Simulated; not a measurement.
**Two states of VF₂**

```
F V
1.0
     4.81878    0.00000    0.00000
     0.00000    4.81878    0.00000
     0.00000    0.00000    3.24563
F V
4 2
Direct
  0.30500 0.30500 0.00000
  0.19500 0.80500 0.50000
  0.69500 0.69500 0.00000
  0.80500 0.19500 0.50000
  0.00000 0.00000 0.00000
  0.50000 0.50000 0.50000
```

Method: r2SCAN, with U_eff = 4.94 eV on V d (all-electron-ortho-atomic projectors); PAW, plane waves to 500 eV, 5×5×7 Γ-centred mesh, tetrahedron occupations, atoms fixed.

State A: V5 up, V6 down (collinear spin). State B: V5 up, V6 up (collinear spin).

**Question.** Compare the two self-consistent states.

**Answer.** State B is lower by 1.2 meV an atom at zero smearing.

| state | free energy (meV/atom) | largest moment in a small sphere (μB) | net moment (μB/cell) | gap on mesh (eV) | pressure (GPa) | largest force (eV/Å) |
| --- | --- | --- | --- | --- | --- | --- |
| A | 1.2 | 2.30 | 0.00 | 4.61 | 3.8 | 0.01 |
| B | 0.0 | 2.31 | 6.00 | 3.58 | 3.8 | 0.01 |

Origin: a database entry at a rescaled volume. Caveats: empty levels are not fully converged; forces and stress under tetrahedra may miss the slope of the energy; an odd or shifted mesh can miss the band edges, so this level's true gap may be smaller.

Cost: two timed runs behind this (inputs of 6 atoms) took 70 s of wall time each, on one thread (processor not recorded). The program was a development build.
